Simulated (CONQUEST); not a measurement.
Crystal: Cu2O (Cuprite).

```
CELL_PARAMETERS angstrom
4.26000 0.00000 0.00000
0.00000 4.26000 0.00000
0.00000 0.00000 4.26000
ATOMIC_POSITIONS crystal
Cu 0.74106 0.23844 0.25084
Cu 0.23665 0.74585 0.25011
Cu 0.75575 0.75453 0.75562
Cu 0.24860 0.25484 0.74473
O 0.50465 0.50802 0.50324
O 0.99968 0.00252 0.00127
```

The cell isn't the ideal one: atoms moved at random, drawn with an rms of 0.05 Å.

Base run:

- Program: CONQUEST 1.3
- Functional: PBE
- Potentials or basis: PseudoDojo NC PBE, DZP, multi-site functions of range 3 bohr, grid cutoff 150 Ha
- k mesh: 5 × 5 × 5
- Occupations: fermi-dirac, width 0.05 eV
- Spin: no spin polarisation

Its results: band gap on the k mesh 5.65 eV, direct; pressure -15.7 GPa; largest force 0.924 eV/Å.

**Question.** After a change of settings the same cell gave: band gap on the k mesh 0.72 eV, direct; pressure 6.7 GPa; largest force 0.648 eV/Å. Which change was it?
A. potentials or basis from PseudoDojo NC PBE, DZP, multi-site functions of range 3 bohr, grid cutoff 150 Ha to PseudoDojo NC PBE, DZP, multi-site functions of range 12 bohr, grid cutoff 150 Ha
B. potentials or basis from PseudoDojo NC PBE, DZP, multi-site functions of range 3 bohr, grid cutoff 150 Ha to PseudoDojo NC PBE, DZP, multi-site functions of range 5 bohr, grid cutoff 150 Ha
C. potentials or basis from PseudoDojo NC PBE, DZP, multi-site functions of range 3 bohr, grid cutoff 150 Ha to PseudoDojo NC PBE, DZP, grid cutoff 150 Ha; k mesh from 5 × 5 × 5 to 6 × 6 × 6
D. potentials or basis from PseudoDojo NC PBE, DZP, multi-site functions of range 3 bohr, grid cutoff 150 Ha to PseudoDojo NC PBE, DZP, multi-site functions of range 6.5 bohr, grid cutoff 150 Ha

**Answer.** D.

Caveats: multi-site functions contract the basis, which raises the energy a little and makes forces and stress less exact; an odd mesh through Γ misses points on the zone boundary, where band edges often lie; the basis of atomic orbitals isn't converged, which shifts pressures, moduli and gaps.

Cost: 7 timed runs behind this (PBE single point) needed 1.7 to 13 min of wall time each (median 3.6 min), on one thread of AMD EPYC 9R45 (Zen 5) or Intel Xeon Platinum 8259CL (Skylake/Cascade Lake). Launch command of the longest: `OMP_NUM_THREADS=1 Conquest`. The hosts were shared, so the times are rough.
